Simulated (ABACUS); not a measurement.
Runs of ABACUS 3.10.1 on SiO2. It takes space group R32 (No. 155, trigonal). The conventional cell has a = 7.951 Å, b = 7.951 Å, c = 7.850 Å, α = 90.00°, β = 90.00°, γ = 120.00°. Around Si (site symmetry 2) lie 4 O at 1.61 to 1.62 Å. O (site symmetry 2) has 2 Si at 1.61 Å as nearest neighbours. Around O (site symmetry 2) lie 2 Si at 1.62 Å. The cell comes from a database or a generator and needn't be the stable form of this composition.

```csv
level,D2 scale factor,pressure (GPa),relaxed volume (Å³/atom),largest force (eV/Å)
PBE+D2,0.75,0.0,15.98,0.01
PBE+D3(BJ),-,0.0,(a),0.01
PBE,-,0.0,16.26,0.01
PBE+D3(BJ)+ABC,-,0.0,(b),0.01
PBE+D3,-,0.0,15.97,0.01
```

Alike in all rows: task relaxation of cell and atoms; potentials or basis PseudoDojo NC SR 0.4.1 PBE standard, DZP LCAO (the cutoffs set its grid); no spin polarisation; cell relaxed; k mesh 4 × 4 × 4; cutoff (eV) 1361; smearing fermi-dirac 0.05 eV.

Estimate the missing entries.

(a) 15.90; (b) 15.93.

Caveats: the atomic orbitals were generated for these runs and aren't a published set; the basis of atomic orbitals isn't converged, which shifts pressures, moduli and gaps.

Timing: 5 timed runs behind this (inputs of 9 atoms) needed 87 s to 3.5 min of wall time each (median 3.4 min), on 4 MPI ranks of Intel Xeon 6975P-C (Granite Rapids). Of these: PBE cell relaxation, 87 s; PBE+D3(BJ) cell relaxation, 3.4 min. Launch command: `OMP_NUM_THREADS=1 mpirun -np 4 abacus > log`. This isn't a like-for-like benchmark. The hosts were shared with other jobs.
